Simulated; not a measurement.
# AlAs, one cell by several methods

```
CELL_PARAMETERS angstrom
0.00000 2.83040 2.74549
2.83040 0.00000 2.74549
2.83040 2.83040 0.00000
ATOMIC_POSITIONS crystal
Al 0.00000 0.00000 0.00000
As 0.75000 0.75000 0.75000
```

Atoms are numbered in the order listed.

The cell is COD entry 1540257, as deposited and not checked against the literature; nothing was relaxed. The listed cell was then made from it by scaling, straining or moving an atom.

All numbers are computed: DFT, PBE, PAW with the program's default frozen-core files, scalar-relativistic; DFT, PBE, all-electron PAW with datasets made for the crystal, scalar-relativistic; DFT, PBE, all-electron LAPW, scalar-relativistic.

For PAW: a Γ-centred 10×10×10 k mesh, Fermi–Dirac smearing of 0.05 eV, cutoff 420 eV, no spin polarisation. The crystal-made all-electron datasets (AE datasets) take a cutoff of 180 eV at this cell. LAPW targets a basis error of 0.5 meV/atom. The runs share mesh, smearing and spin set-up. Plane-wave (PAW) pressures include the program's estimate of the Pulay term.

Stress and pressure are positive in compression.

```tsv
quantity	PAW	AE datasets	LAPW
pressure (GPa)	5.09	5.06	5.06
stress xx (GPa)	4.59	4.56	4.56
stress zz (GPa)	6.08	6.05	6.05
band gap (eV)	1.197	1.195	1.195
field gradient Vzz at Al1 (10²¹ V/m²)	0.25	0.25	–
field gradient Vzz at As2 (10²¹ V/m²)	-0.77	-0.77	–
```

Time and hardware: 3 timed runs behind this (inputs of 2 atoms) took 5.4 to 30 s of wall time each, on one thread of Intel Xeon Platinum 8488C (Sapphire Rapids). Launch command: `dft run input.yaml --threads 1 --pin off --max-ram 3072MiB --backend cpu --events-out ev --progress --plain --runs-dir out`. The hosts were shared, so the times are rough. The program was a development build.
